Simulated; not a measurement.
From formation energies to a reaction energy: Al3Cu2

These are results of DFT PBE, scalar-relativistic, plane waves, PAW, not measurements. All cells share a 420 eV cutoff and Γ-centred k meshes spaced about 0.3 Å⁻¹ or finer (0.25 for metals, 2π included). No spin polarisation.

The zero of energy is the elements' standard structures at the same level; no fitted shifts are applied.

All energies are static (0 K, no zero-point motion).

A trial structure of Al3Cu2 (reached from: a cell proposed by chemical analogy; relaxed: space group P-3m1 (No. 164), a = 4.143 Å, c = 5.040 Å) has a formation energy of -0.162 eV/atom. At its composition the lowest mixture among the elements and 6 reference phases computed alike (others may be missing) consists of these:

```csv
phase,source,ΔE_f (eV/atom)
AlCu (P-1),Materials Project,-0.220
Al2Cu (Fm-3m),Materials Project,-0.185
```

Q: Write the balanced decomposition and find its energy per atom, per formula unit and per mole of formula units.

A: Balancing Al and Cu gives Al3Cu2 → AlCu + Al2Cu. The left side holds 5 atoms, and the products take 2/5 (AlCu) and 3/5 (Al2Cu) of them. The mixture therefore lies at 2/5 × (-0.220) + 3/5 × (-0.185) = -0.199 eV/atom. The reaction energy is -0.199 − (-0.162) = -0.037 eV/atom. Times 5 atoms that is -0.185 eV per Al3Cu2, and times 96.485 it is -18 kJ per mole of Al3Cu2. Decomposition is downhill, so the trial structure is unstable against this mixture.
